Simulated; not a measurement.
A run of the program:

File input.yaml:

```yaml
crystal:
  lattice:
    - [3.4409792069, 0.0, 0.0]
    - [-1.7204896035, 2.979975407, 0.0]
    - [0.0, 0.0, 24.34789598]
  atoms:
    - { symbol: In, position: [0.33333333, 0.66666666, 0.30803483] }
    - { symbol: Se, position: [0.33333333, 0.66666666, 0.4320148478] }
    - { symbol: Ta, position: [0.66666667, 0.33333334, 0.5] }
    - { symbol: Se, position: [0.33333333, 0.66666666, 0.5679851522] }
    - { symbol: In, position: [0.33333333, 0.66666666, 0.69196517] }
hamiltonian:
  xc: pbe
  pseudopotentials: { kind: paw, source: dft }
kpoints:
  mp_grid: { grid: [9, 9, 1] }
  band_path:
    path:
      - [0.0, 0.0, 0.0]
      - [0.5, 0.0, 0.0]
      - [0.3333333333, 0.3333333333, 0.0]
      - [0.0, 0.0, 0.0]
    npoints: 14
scf:
  occupations: { method: fermi_dirac, width: 0.05 }
  n_extra_bands: 12
output:
  forces: true
  eigenvalues: true
  fatbands: false
efield:
  axis: 3
  dipole_correction: true
  ramp_width: 0.04
```

Potentials or basis: built-in PAW earlier set.

Command:

```sh
$ dft run input.yaml --threads 4 --pin off --max-ram 11264MiB --backend cpu --events-out ev --progress --plain --runs-dir out
```

Hardware: 4 threads of Arm Neoverse V1, on a shared host.

Task: Estimate the wall time of this run.

Result: Wall time 32 s on 4 threads of Arm Neoverse V1, with other jobs on the host, peak memory 1.5 GiB. Counts: scf iterations 11, plane waves 10743, k points 12, bands 63.
